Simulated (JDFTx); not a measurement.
TlI under changes of volume

One of the cells (36.991 Å³/atom); the others are scaled copies at fixed shape and fractional positions:

```
Tl I
1.0
     4.19800    0.00000    0.00000
     0.00000    4.19800    0.00000
     0.00000    0.00000    4.19800
Tl I
1 1
Direct
  0.00000 0.00000 0.00000
  0.50000 0.50000 0.50000
```

```yaml
Program: JDFTx 1.7.0 (patched build)
Functional: LDA
Potentials_or_basis: PseudoDojo-SR-LDA-0.4.1-standard with smoothed tails
Cutoff: 952 eV
Density_cutoff: 7619 eV
k_mesh: 6 × 6 × 6
Occupations: fermi-dirac, width 0.05 eV
Spin: no spin polarisation
```

```csv
volume (Å³/atom),energy over the lowest point (meV/atom),pressure (GPa),gap on the mesh (eV)
34.772,0.00,-0.9,1.25
35.511,5.29,-1.4,1.33
36.251,12.60,-1.8,1.40
36.991,21.66,-2.1,1.47
37.731,32.24,-2.4,1.53
38.471,44.15,-2.7,1.59
39.211,?,?,?
```

What does the run at 39.211 Å³/atom give?

Energy over the lowest point 57.20 meV/atom; pressure -2.9 GPa; gap on the mesh 1.65 eV.

Worked out: A Birch-Murnaghan fit of order 3 (a polynomial in V^(-2/3)) to the other rows has no minimum within the range. It gives 57.20 meV/atom at 39.211 Å³/atom, against the run's 57.20, and -dE/dV = -2.9 GPa, against -2.9. A straight line through the other rows of the gap, of slope 3.35 eV per unit of ln V, extrapolates to 1.66 eV, against the run's 1.65.

Energies are extrapolated to zero smearing.

Caveats: spin-orbit coupling is left out, which as a rule narrows the gap of such compounds by several tenths of an eV.

A mesh can miss the band edges.

Timing: 7 timed runs behind this (LDA equation of state; inputs of 2 atoms) needed 20 to 22 s of wall time each (median 21 s), on 2 threads of Intel Xeon 6975P-C (Granite Rapids). Launch command: `jdftx -c 2 -i TlI.in -o TlI.out`. The hosts were shared, so the times are rough.
